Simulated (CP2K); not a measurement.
ZrSe3:

```
Zr Se
1.0
     5.41090    0.00000    0.00000
     0.00000    3.74880    0.00000
    -1.22942    0.00000    9.36363
Zr Se
2 6
Direct
  0.71500 0.75000 0.34400
  0.28500 0.25000 0.65600
  0.11200 0.75000 0.83100
  0.88800 0.25000 0.16900
  0.54400 0.75000 0.82600
  0.45600 0.25000 0.17400
  0.23800 0.75000 0.44600
  0.76200 0.25000 0.55400
```

Base run:

- Program: CP2K 2026.2
- Functional: r2SCAN
- Potentials or basis: POTENTIAL_UZH Zr GTH-SCAN-q12, Se GTH-SCAN-q6; TZVP-MOLOPT-SCAN-GTH basis
- Density cutoff: 9524 eV
- k mesh: 5 × 7 × 3
- Occupations: fermi-dirac, width 0.0259 eV
- Spin: no spin polarisation

Its results: band gap on the k mesh 0.86 eV, indirect (least direct gap 1.04 eV); pressure 2.5 GPa; largest force 0.173 eV/Å.

**Question.** The run is repeated on the same cell with these changes: functional from r2SCAN to TASK; occupations from fermi-dirac, width 0.0259 eV to fermi-dirac, width 0.05 eV. What comes out?

**Answer.** Band gap on the k mesh 1.09 eV, indirect (least direct gap 1.37 eV); pressure 7.7 GPa; largest force 0.391 eV/Å.

Caveats: the mesh misses the band edges, which the band path finds closer together; the basis of atomic orbitals isn't converged, which shifts pressures, moduli and gaps; the potentials were made for another functional, which shifts forces and pressure (some runs).

Wall times with 8 atoms in the input: r2SCAN band structure, 2 min; TASK band structure, 2.2 min. They ran on 3 MPI ranks of Arm Neoverse V1. Launch command: `OMP_NUM_THREADS=1 mpirun -n 3 cp2k.psmp -i zrse3_bands.inp -o zrse3_bands.out`. The times give a sense of scale, and aren't a controlled comparison. The hosts were shared with other jobs.
